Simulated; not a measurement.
**Ga2AsP: opening a crack plane**

Ga2AsP, R3m, a = 3.930 Å, c = 19.262 Å. The structure is a Materials Project entry; whether it is the stable form wasn't checked. The program: r2SCAN, PAW, 500 eV, Γ-centred 8×8×2 mesh on 12 atoms, Gaussian smearing 0.05 eV; no spin polarisation. One cut on (00-1) per cell of 12 atoms is opened rigidly by x, between planes of Ga and As that stand 2.45 Å apart; y is the energy per area (13.373 Å², 1 eV/Å² = 16.02 J/m²).

```tsv
x (Å)	y (J/m²)
0.00	0.000
0.25	0.201
0.50	0.608
0.75	?
1.00	1.487
1.50	2.154
2.00	2.574
3.00	2.932
4.50	3.029
6.00	3.049
```

**Question.** Fit the universal binding curve y = W[1 − (1 + x/l) e^(−x/l)] to the other rows, give the peak stress, and predict the missing value.

**Answer.** Least squares gives W = 3.05 J/m² and l = 0.608 Å. The stress dy/dx peaks at x = l with W/(e l) = 18.5 GPa, for rigid faces. At x = 0.75: x/l = 1.234, y = 1.066 J/m². The run gave 1.060 J/m², so the fit is 0.006 J/m² too high, within the rms miss on the fitted rows (0.007 J/m²).

Cost: 12 runs of about 15 core-minutes in all, on Intel Xeon Platinum 8488C (Sapphire Rapids) (shared hosts).